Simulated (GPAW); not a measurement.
# V (Im-3m) in GPAW: a series of runs

Aim: see how the results for V move with the level of theory and the settings. Levels: BLYP+D3(BJ), BLYP+D4, PBE. Tasks: relaxation of cell and atoms, single point.

Everything below comes from runs of GPAW 26.7.0. Logs are shortened: lines on timing, memory, paths and dates and some standing lists are left out, and cuts for length are marked. The log counts tension as positive stress, the text compression.

## 1. The crystal as given

It takes space group Im-3m (No. 229, cubic). The conventional cell has a = 3.029 Å, b = 3.029 Å, c = 3.029 Å, α = 90.00°, β = 90.00°, γ = 90.00°. V (site symmetry m-3m) is surrounded by 8 V at 2.62 Å.

## 2. Relaxation of cell and atoms, BLYP+D3(BJ), collinear spin, ferromagnetic start

Contents of run.py:

```python
from ase.calculators.mixing import SumCalculator
from ase.filters import FrechetCellFilter
from ase.io import read, write
from ase.optimize import BFGS
from dftd3.ase import DFTD3
from gpaw import GPAW, PW, setup_paths

setup_paths.insert(0, '.')

atoms = read('POSCAR')
atoms.set_initial_magnetic_moments([2.0])

calc = GPAW(mode=PW(600),
            xc='BLYP',
            kpts={'size': (12, 12, 12), 'gamma': True},
            occupations={'name': 'fermi-dirac', 'width': 0.05},
            nbands=15,
            convergence={'density': 1e-05, 'forces': 0.0001},
            eigensolver='davidson',
            maxiter=150,
            txt='gpaw.txt')
atoms.calc = SumCalculator([calc, DFTD3(method='blyp', damping='d3bj')])
opt = BFGS(FrechetCellFilter(atoms), trajectory='relax.traj', logfile='-')
done = opt.run(fmax=0.01, steps=40)
calc.write('gs.gpw')
write('result.traj', atoms)
print('Converged:', done)
print('Cell:', atoms.cell.cellpar().round(4))
print('Volume:', round(atoms.get_volume(), 4))
print(atoms.get_scaled_positions().round(5))
```

Contents of POSCAR:

```
V
1.0
   -1.5143500000      1.5143500000      1.5143500000
    1.5143500000     -1.5143500000      1.5143500000
    1.5143500000      1.5143500000     -1.5143500000
V
1
Direct
    0.0000000000      0.0000000000      0.0000000000
```

Potentials or basis: PAW data sets generated in the run's folder for this functional, pw.

Command:

```
$ gpaw-setup -f BLYP V
$ OMP_NUM_THREADS=1 python run.py
```

gpaw.txt:

```text
__  _  _
 | _ |_)|_||  |
 |__||  | ||/\| - 26.7.0

Input parameters:
  mode=PW(ecut=600.0),
  convergence={'density': 1e-05, 'forces': 0.0001},
  eigensolver=Davidson(niter=2),
  kpts=MonkhorstPack(size=(12, 12, 12), gamma=True),
  maxiter=150,
  nbands=15,
  occupations=Occupations(name='fermi-dirac', width=0.05),
  xc=XC(name='BLYP')

Diagonalizing LCAO Hamiltonian
Converting LCAO to pw mode

       V

Atoms  # Å, Bohr magnetons
|   | symbol |        x |        y |        z |    initial magnetic moments |
|---|--------|----------|----------|----------|-----------------------------|
| 0 |      V | 0.000000 | 0.000000 | 0.000000 | ( 0.0000,  0.0000,  2.0000) |

Unit cell  # Å
| periodic |         x |         y |         z |  lengths |     angles |
|----------|-----------|-----------|-----------|----------|------------|
|      yes | -1.514350 |  1.514350 |  1.514350 | 2.622931 | 109.471221 |
|      yes |  1.514350 | -1.514350 |  1.514350 | 2.622931 | 109.471221 |
|      yes |  1.514350 |  1.514350 | -1.514350 | 2.622931 | 109.471221 |

Number of symmetries: 48
Symmetry operations  # r_c * U_cc + t_c -> r_c
|    | kind |            matrix            |
|----|------|------------------------------|
|  0 |  σ   |  1, 1, 1,  0, 0,-1,  0,-1, 0 |
|  1 |  C4  |  1, 1, 1,  0, 0,-1, -1, 0, 0 |
|  2 |  C2  |  1, 1, 1,  0,-1, 0,  0, 0,-1 |
|  3 |  S6  |  1, 1, 1,  0,-1, 0, -1, 0, 0 |
|  4 |  S6  |  1, 1, 1, -1, 0, 0,  0, 0,-1 |
|  5 |  C4  |  1, 1, 1, -1, 0, 0,  0,-1, 0 |
|  6 |  E   |  1, 0, 0,  0, 1, 0,  0, 0, 1 |
|  7 |  σ   |  1, 0, 0,  0, 1, 0, -1,-1,-1 |
|  8 |  σ   |  1, 0, 0,  0, 0, 1,  0, 1, 0 |
|  9 |  C3  |  1, 0, 0,  0, 0, 1, -1,-1,-1 |
| 10 |  C3  |  1, 0, 0, -1,-1,-1,  0, 1, 0 |
| 11 |  σ   |  1, 0, 0, -1,-1,-1,  0, 0, 1 |
| 12 |  σ   |  0, 1, 0,  1, 0, 0,  0, 0, 1 |
| 13 |  C2  |  0, 1, 0,  1, 0, 0, -1,-1,-1 |
| 14 |  C3  |  0, 1, 0,  0, 0, 1,  1, 0, 0 |
| 15 |  S4  |  0, 1, 0,  0, 0, 1, -1,-1,-1 |
| 16 |  S4  |  0, 1, 0, -1,-1,-1,  1, 0, 0 |
[... 130 lines left out ...]
xc functional:
  name: BLYP with 2 nearest neighbor stencil

convergence criteria:
- Maximum integral of absolute [dens]ity change: 1e-05 electrons / valence electron
- Maximum change in the atomic [forces] across last 2 cycles: 0.0001 eV/Ang OR
Maximum error relative to the maximum force is below inf
- Maximum [total energy] change in last 3 cyles: 0.0005 eV / valence electron
- Maximum integral of absolute [eigenst]ate change: 4e-08 eV^2 / valence electron
maximum number of iterations: 150

SCF iterations
|iter     | |      energy | eigst |  dens |force |  magmom |
|---------|-|-------------|-------|-------|------|---------|
|iter:   1| |   -7.213739 | +0.21 |       |      |  +2.0073|
|iter:   2| |   -7.192701 | -1.08 | -0.85 |      |  +1.9461|
|iter:   3| |   -7.310690 | -1.61 | -0.88 |      |  +1.0092|
|iter:   4| |   -7.336563 | -3.02 | -1.39 |      |  +0.7639|
|iter:   5| |   -7.353103 | -3.25 | -1.58 |      |  +0.4365|
|iter:   6| |   -7.357355 | -4.31 | -2.06 |      |  +0.2999|
|iter:   7| |   -7.359978 | -3.62 | -2.25 |      |  +0.1471|
|iter:   8| |   -7.360211c| -3.96 | -2.75 |      |  +0.0657|
|iter:   9| |   -7.360203c| -4.47 | -2.94 |      |  +0.0270|
|iter:  10| |   -7.360205c| -5.31 | -3.25 |      |  +0.0010|
|iter:  11| |   -7.360205c| -6.60 | -3.78 |      |  +0.0028|
|iter:  12| |   -7.360205c| -7.48c| -4.11 |      |  +0.0015|
|iter:  13| |   -7.360205c| -8.91c| -4.57 |      |  +0.0005|
|iter:  14| |   -7.360205c| -9.47c| -5.17c|      |  +0.0001|
|iter:  15| |   -7.360205c|-10.29c| -5.91c|-24.48c|  -0.0000|

Converged in 15 steps
Energy contributions relative to reference atoms: (reference = -25828.193049)

Energy contributions:
  Kinetic:          -1.418820
  Coulomb:           0.836611
  Zero:              0.131808
  External:          0.000000
  Xc:               -6.899987
  Entropy:          -0.019635
  Spinorbit:         0.000000
  ----------------------------
  Free energy:      -7.370022
  Extrapolated:     -7.360205
[... 30 lines left out ...]
No gap
No difference between direct/indirect transitions

Stress tensor  # eV/Ang^3
|         x |         y |         z |
|-----------|-----------|-----------|
|  0.002685 | -0.000000 | -0.000000 |
| -0.000000 |  0.002685 | -0.000000 |
| -0.000000 | -0.000000 |  0.002685 |

Forces  # eV/Ang
|        x |       y |       z |
|----------|---------|---------|
| -0.00000 | 0.00000 | 0.00000 |  # V    0

Interpolating wave functions to new cell

       V

Atoms  # Å, Bohr magnetons
|   | symbol |         x |         y |        z |    initial magnetic moments |
|---|--------|-----------|-----------|----------|-----------------------------|
| 0 |      V | -0.000000 | -0.000000 | 0.000000 | ( 0.0000,  0.0000, -0.0000) |

Unit cell  # Å
| periodic |         x |         y |         z |  lengths |     angles |
|----------|-----------|-----------|-----------|----------|------------|
|      yes | -1.478657 |  1.478657 |  1.478657 | 2.561109 | 109.471221 |
|      yes |  1.478657 | -1.478657 |  1.478657 | 2.561109 | 109.471221 |
|      yes |  1.478657 |  1.478657 | -1.478657 | 2.561109 | 109.471221 |

Number of symmetries: 48
Symmetry operations  # r_c * U_cc + t_c -> r_c
|    | kind |            matrix            |
|----|------|------------------------------|
|  0 |  σ   |  1, 1, 1,  0, 0,-1,  0,-1, 0 |
|  1 |  C4  |  1, 1, 1,  0, 0,-1, -1, 0, 0 |
|  2 |  C2  |  1, 1, 1,  0,-1, 0,  0, 0,-1 |
|  3 |  S6  |  1, 1, 1,  0,-1, 0, -1, 0, 0 |
|  4 |  S6  |  1, 1, 1, -1, 0, 0,  0, 0,-1 |
|  5 |  C4  |  1, 1, 1, -1, 0, 0,  0,-1, 0 |
|  6 |  E   |  1, 0, 0,  0, 1, 0,  0, 0, 1 |
|  7 |  σ   |  1, 0, 0,  0, 1, 0, -1,-1,-1 |
[... 207 lines left out ...]
No gap
No difference between direct/indirect transitions

Stress tensor  # eV/Ang^3
|         x |         y |         z |
|-----------|-----------|-----------|
| -0.080846 |  0.000000 | -0.000000 |
|  0.000000 | -0.080846 |  0.000000 |
| -0.000000 |  0.000000 | -0.080846 |

Forces  # eV/Ang
|        x |        y |       z |
|----------|----------|---------|
| -0.00000 | -0.00000 | 0.00000 |  # V    0

Interpolating wave functions to new cell

       V

Atoms  # Å, Bohr magnetons
|   | symbol |         x |         y |        z |    initial magnetic moments |
|---|--------|-----------|-----------|----------|-----------------------------|
| 0 |      V | -0.000000 | -0.000000 | 0.000000 | ( 0.0000,  0.0000, -0.0000) |

Unit cell  # Å
| periodic |         x |         y |         z |  lengths |     angles |
|----------|-----------|-----------|-----------|----------|------------|
|      yes | -1.452843 |  1.452843 |  1.452843 | 2.516397 | 109.471221 |
|      yes |  1.452843 | -1.452843 |  1.452843 | 2.516397 | 109.471221 |
|      yes |  1.452843 |  1.452843 | -1.452843 | 2.516397 | 109.471221 |

Number of symmetries: 48
Symmetry operations  # r_c * U_cc + t_c -> r_c
|    | kind |            matrix            |
|----|------|------------------------------|
|  0 |  σ   |  1, 1, 1,  0, 0,-1,  0,-1, 0 |
|  1 |  C4  |  1, 1, 1,  0, 0,-1, -1, 0, 0 |
|  2 |  C2  |  1, 1, 1,  0,-1, 0,  0, 0,-1 |
|  3 |  S6  |  1, 1, 1,  0,-1, 0, -1, 0, 0 |
|  4 |  S6  |  1, 1, 1, -1, 0, 0,  0, 0,-1 |
|  5 |  C4  |  1, 1, 1, -1, 0, 0,  0,-1, 0 |
|  6 |  E   |  1, 0, 0,  0, 1, 0,  0, 0, 1 |
|  7 |  σ   |  1, 0, 0,  0, 1, 0, -1,-1,-1 |
[... 207 lines left out ...]
No gap
No difference between direct/indirect transitions

Stress tensor  # eV/Ang^3
|         x |         y |         z |
|-----------|-----------|-----------|
| -0.157991 |  0.000000 |  0.000000 |
|  0.000000 | -0.157991 | -0.000000 |
|  0.000000 | -0.000000 | -0.157991 |

Forces  # eV/Ang
|       x |        y |        z |
|---------|----------|----------|
| 0.00000 | -0.00000 | -0.00000 |  # V    0

Interpolating wave functions to new cell

       V

Atoms  # Å, Bohr magnetons
|   | symbol |         x |         y |        z |    initial magnetic moments |
|---|--------|-----------|-----------|----------|-----------------------------|
| 0 |      V | -0.000000 | -0.000000 | 0.000000 | ( 0.0000,  0.0000, -0.0000) |

Unit cell  # Å
| periodic |         x |         y |         z |  lengths |     angles |
|----------|-----------|-----------|-----------|----------|------------|
|      yes | -1.455735 |  1.455735 |  1.455735 | 2.521408 | 109.471221 |
|      yes |  1.455735 | -1.455735 |  1.455735 | 2.521408 | 109.471221 |
|      yes |  1.455735 |  1.455735 | -1.455735 | 2.521408 | 109.471221 |

Number of symmetries: 48
Symmetry operations  # r_c * U_cc + t_c -> r_c
|    | kind |            matrix            |
|----|------|------------------------------|
|  0 |  σ   |  1, 1, 1,  0, 0,-1,  0,-1, 0 |
|  1 |  C4  |  1, 1, 1,  0, 0,-1, -1, 0, 0 |
|  2 |  C2  |  1, 1, 1,  0,-1, 0,  0, 0,-1 |
|  3 |  S6  |  1, 1, 1,  0,-1, 0, -1, 0, 0 |
|  4 |  S6  |  1, 1, 1, -1, 0, 0,  0, 0,-1 |
|  5 |  C4  |  1, 1, 1, -1, 0, 0,  0,-1, 0 |
|  6 |  E   |  1, 0, 0,  0, 1, 0,  0, 0, 1 |
|  7 |  σ   |  1, 0, 0,  0, 1, 0, -1,-1,-1 |
[... 142 lines left out ...]
convergence criteria:
- Maximum integral of absolute [dens]ity change: 1e-05 electrons / valence electron
- Maximum change in the atomic [forces] across last 2 cycles: 0.0001 eV/Ang OR
Maximum error relative to the maximum force is below inf
- Maximum [total energy] change in last 3 cyles: 0.0005 eV / valence electron
- Maximum integral of absolute [eigenst]ate change: 4e-08 eV^2 / valence electron
maximum number of iterations: 150

SCF iterations
|iter     | |      energy | eigst |  dens |force |  magmom |
|---------|-|-------------|-------|-------|------|---------|
|iter:   1| |   -7.260180 |       |       |      |  -0.0000|
|iter:   2| |   -7.260081 | -4.65 | -2.69 |      |  -0.0000|
|iter:   3| |   -7.259740c| -4.97 | -2.74 |      |  -0.0000|
|iter:   4| |   -7.259748c| -6.66 | -3.46 |      |  -0.0000|
|iter:   5| |   -7.259750c| -6.99 | -3.85 |      |  -0.0000|
|iter:   6| |   -7.259750c| -8.80c| -4.59 |      |  -0.0000|
|iter:   7| |   -7.259750c| -8.97c| -4.84 |      |  -0.0000|
|iter:   8| |   -7.259750c|-10.93c| -6.50c|      |  -0.0000|
|iter:   9| |   -7.259750c|-12.40c| -6.67c|-25.79c|  -0.0000|

Converged in 9 steps
Energy contributions relative to reference atoms: (reference = -25828.193049)

Energy contributions:
  Kinetic:           4.571417
  Coulomb:          -3.499505
  Zero:              0.131698
  External:          0.000000
  Xc:               -8.456054
  Entropy:          -0.014613
  Spinorbit:         0.000000
  ----------------------------
  Free energy:      -7.267056
  Extrapolated:     -7.259750

dipole moment: (-3.510953, -3.510953, -3.510953)  # |e|*Ang
[... 28 lines left out ...]
No gap
No difference between direct/indirect transitions

Stress tensor  # eV/Ang^3
|         x |         y |         z |
|-----------|-----------|-----------|
| -0.148507 | -0.000000 |  0.000000 |
| -0.000000 | -0.148507 | -0.000000 |
|  0.000000 | -0.000000 | -0.148507 |

Forces  # eV/Ang
|       x |        y |        z |
|---------|----------|----------|
| 0.00000 | -0.00000 | -0.00000 |  # V    0

# Writing to gs.gpw (mode='')
```

Run time: 61 s. Hardware: 1 thread of Arm Neoverse V1, shared host; peak memory 0.2 GiB.

What came out:

```yaml
Free_energy: -9.0167 eV
Relaxed_volume: 12.34 Å³/atom
Relaxed_cell: a = 2.521 Å, b = 2.521 Å, c = 2.521 Å, α = 109.47°, β = 109.47°, γ = 109.47°
Space_group_after_relaxing_to_0.05_Å: Im-3m (No. 229)
Energy_gained_by_relaxing: 105.0 meV/atom
Ionic_steps: 4
Pressure_after_relaxing: -0.1 GPa
Band_gap_on_the_k_mesh: none (metal or under the smearing width)
Net_moment: 0.00 μB per cell
Dispersion_energy_per_atom: -1.750 eV
```

Step by step:
| step | energy change (eV) | largest force (eV/Å) | pressure (GPa) | volume (Å³) |
| --- | --- | --- | --- | --- |
| 1 | 0.0000 | 0.0000 | -19.26 | 13.89 |
| 2 | -0.0868 | 0.0000 | -8.79 | 12.93 |
| 3 | -0.1049 | 0.0000 | 1.18 | 12.27 |
| 4 | -0.1050 | 0.0000 | -0.06 | 12.34 |

Final structure:
```yaml
crystal:
  lattice:
    - [-1.45574, 1.45574, 1.45574]
    - [1.45574, -1.45574, 1.45574]
    - [1.45574, 1.45574, -1.45574]
  atoms:
    - { symbol: V, position: [0.00000, 0.00000, 0.00000] }
```

Caveat: each step starts from the last one's moments, so a moment once lost doesn't come back; the real-space grid changes only in steps as the cell moves; the volume moved by -11 % from the deposited cell, more than functionals usually miss; pairwise dispersion overbinds metals, which lowers pressure and volume.

## 3. Relaxation of cell and atoms, BLYP+D4, collinear spin, ferromagnetic start

Edit run.py of step 2 so:

```diff
@@ -4,3 +4,3 @@
 from ase.optimize import BFGS
-from dftd3.ase import DFTD3
+from dftd4.ase import DFTD4
 from gpaw import GPAW, PW, setup_paths
@@ -9,3 +9,3 @@
 
-atoms = read('POSCAR')
+atoms = read('V.xyz')
 atoms.set_initial_magnetic_moments([2.0])
@@ -21,5 +21,5 @@
             txt='gpaw.txt')
-atoms.calc = SumCalculator([calc, DFTD3(method='blyp', damping='d3bj')])
+atoms.calc = SumCalculator([calc, DFTD4(method='blyp')])
 opt = BFGS(FrechetCellFilter(atoms), trajectory='relax.traj', logfile='-')
-done = opt.run(fmax=0.01, steps=40)
+done = opt.run(fmax=0.02, steps=40)
 calc.write('gs.gpw')
```

Contents of V.xyz:

```xyz
1
Lattice="-1.5143500000 1.5143500000 1.5143500000 1.5143500000 -1.5143500000 1.5143500000 1.5143500000 1.5143500000 -1.5143500000" Properties=species:S:1:pos:R:3 pbc="T T T"
V      0.0000000000      0.0000000000      0.0000000000
```

Potentials or basis: PAW data sets generated in the run's folder for this functional, pw.

Command:

```
$ gpaw-setup -f BLYP V
$ OMP_NUM_THREADS=1 python run.py
```

It took 52 s on 1 thread of Arm Neoverse V1, shared host; peak memory 0.17 GiB.

Results (log left out):

```
Free energy                            : -7.9863 eV
Relaxed volume                         : 13.26 Å³/atom
Relaxed cell                           : a = 2.583 Å, b = 2.583 Å, c = 2.583 Å, α = 109.47°, β = 109.47°, γ = 109.47°
Space group after relaxing (to 0.05 Å) : Im-3m (No. 229)
Energy gained by relaxing              : 15.4 meV/atom
Ionic steps                            : 3
Pressure after relaxing                : 0.1 GPa
Band gap on the k mesh                 : none (metal or under the smearing width)
Net moment                             : 0.00 μB per cell
Dispersion energy per atom             : -0.630 eV
```

Step by step:
```tsv
step	energy change (eV)	largest force (eV/Å)	pressure (GPa)	volume (Å³)
1	0.0000	0.0000	-7.48	13.89
2	-0.0129	0.0000	-3.08	13.51
3	-0.0154	0.0000	0.13	13.26
```

Final structure:
```
CELL_PARAMETERS angstrom
-1.49112 1.49112 1.49112
1.49112 -1.49112 1.49112
1.49112 1.49112 -1.49112
ATOMIC_POSITIONS crystal
V 0.00000 0.00000 0.00000
```

Levels at points of the mesh, in eV from the Fermi level:
Spin up:
| k point | band 2 | band 3 | band 4 | band 5 | band 6 | band 7 | band 8 | band 9 | band 10 | band 11 |
| --- | --- | --- | --- | --- | --- | --- | --- | --- | --- | --- |
| (0.00, 0.00, 0.00) | -36.95 | -36.95 | -36.95 | -6.45 | 0.36 | 0.36 | 0.36 | 2.43 | 2.43 | 21.01 |
| (0.50, 0.50, 0.00) | -37.89 | -37.24 | -36.96 | -3.15 | -1.18 | 1.88 | 2.42 | 2.79 | 4.16 | 10.46 |
| (0.50, 0.50, 0.50) | -37.59 | -37.59 | -37.59 | -2.99 | -2.99 | 3.75 | 3.75 | 3.75 | 10.48 | 10.48 |
Spin down:
| k point | band 2 | band 3 | band 4 | band 5 | band 6 | band 7 | band 8 | band 9 | band 10 | band 11 |
| --- | --- | --- | --- | --- | --- | --- | --- | --- | --- | --- |
| (0.00, 0.00, 0.00) | -36.95 | -36.95 | -36.95 | -6.45 | 0.36 | 0.36 | 0.36 | 2.43 | 2.43 | 21.01 |
| (0.50, 0.50, 0.00) | -37.89 | -37.24 | -36.96 | -3.15 | -1.18 | 1.88 | 2.42 | 2.79 | 4.16 | 10.46 |
| (0.50, 0.50, 0.50) | -37.59 | -37.59 | -37.59 | -2.99 | -2.99 | 3.75 | 3.75 | 3.75 | 10.48 | 10.48 |

Caveat: each step starts from the last one's moments, so a moment once lost doesn't come back; the real-space grid changes only in steps as the cell moves; pairwise dispersion overbinds metals, which lowers pressure and volume.

## 4. Single point, PBE, collinear spin, ferromagnetic start

Contents of run.py:

```python
from ase.dft.bandgap import bandgap
from ase.io import read, write
from ase.units import GPa
from gpaw import GPAW, PW

atoms = read('POSCAR')
atoms.set_initial_magnetic_moments([2.0])

calc = GPAW(mode=PW(600),
            xc='PBE',
            kpts={'size': (12, 12, 12), 'gamma': True},
            occupations={'name': 'methfessel-paxton', 'order': 0, 'width': 0.027000000000000003},
            nbands=15,
            convergence={'density': 1e-05, 'energy': 1e-05},
            maxiter=150,
            txt='gpaw.txt')
atoms.calc = calc
energy = atoms.get_potential_energy()
forces = atoms.get_forces()
stress = atoms.get_stress()
calc.write('gs.gpw')
write('result.traj', atoms)
print(f'Energy: {energy:.6f} eV')
print('Forces (eV/A):')
print(forces.round(4))
print('Stress (GPa):', (stress / GPa).round(3))
print('Moments:', calc.get_magnetic_moments().round(3))
print('Fermi level:', round(calc.get_fermi_level(), 4), 'eV')
print(f'Gap: {bandgap(calc)[0]:.4f} eV, direct: {bandgap(calc, direct=True)[0]:.4f} eV')
```

POSCAR is that of step 2.

Potentials or basis: GPAW PAW data sets (gpaw-data 1.2.1), pw.

Command:

```
$ OMP_NUM_THREADS=1 python run.py
```

Run time: 29 s. Hardware: 1 thread of Arm Neoverse V1, shared host; peak memory 0.15 GiB.

It converged, with:

- Free energy: -8.5003 eV
- Pressure: -4.2 GPa
- Band gap on the k mesh: none (metal or under the smearing width)
- Net moment: 0.11 μB per cell
- Site moments: V +0.09 μB

Levels at points of the mesh, in eV from the Fermi level:
Spin up:
```csv
k point,band 4,band 5,band 6,band 7,band 8,band 9
"(0.00, 0.00, 0.00)",-37.15,-6.49,0.38,0.38,0.38,2.32
"(0.50, 0.50, 0.00)",-37.16,-3.04,-1.08,1.53,2.31,2.66
"(0.50, 0.50, 0.50)",-37.71,-2.82,-2.82,3.56,3.56,3.56
```
Spin down:
| k point | band 4 | band 5 | band 6 | band 7 | band 8 | band 9 |
| --- | --- | --- | --- | --- | --- | --- |
| (0.00, 0.00, 0.00) | -37.06 | -6.44 | 0.49 | 0.49 | 0.49 | 2.38 |
| (0.50, 0.50, 0.00) | -37.07 | -2.97 | -0.97 | 1.58 | 2.39 | 2.72 |
| (0.50, 0.50, 0.50) | -37.62 | -2.77 | -2.77 | 3.67 | 3.67 | 3.67 |

[end of part 1 of 2]
